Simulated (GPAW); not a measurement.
The system is TiS2.

```
Ti S
1.0
     3.41200    0.00000    0.00000
    -1.70600    2.95488    0.00000
     0.00000    0.00000    5.69500
Ti S
1 2
Direct
  0.00000 0.00000 0.00000
  0.66667 0.33333 0.75000
  0.33333 0.66667 0.25000
```

Base run:

* Program: GPAW 26.7.0
* Functional: PBE
* Potentials or basis: GPAW PAW data sets (gpaw-data 1.2.1)
* Cutoff: 450 eV
* Basis: pw
* k mesh: 7 × 7 × 4
* Occupations: fermi-dirac, width 0.05 eV
* Spin: no spin polarisation
* Hubbard terms: Ti d U = 8 eV

Its results: band gap on the k mesh 1.16 eV, indirect (least direct gap 1.83 eV); pressure 6.6 GPa; largest force 0.201 eV/Å.

The run is repeated on the same cell with these changes: cutoff from 450 eV to 500 eV; hubbard terms from Ti d U = 8 eV to none. What comes out?

Band gap on the k mesh none (metal or under the smearing width); pressure 0.6 GPa; largest force 0.092 eV/Å.

Caveats: the cutoff is short for stress and forces, so pressures can be off by a GPa or more; an odd mesh through Γ misses points on the zone boundary, where band edges often lie (some runs).

Wall-clock times with 3 atoms in the input: PBE single point, 20 s; PBE+U single point, 23 s. They ran on one thread of Arm Neoverse V1. Each time covers all that its run computed. The hosts were shared with other jobs, which can slow a run.
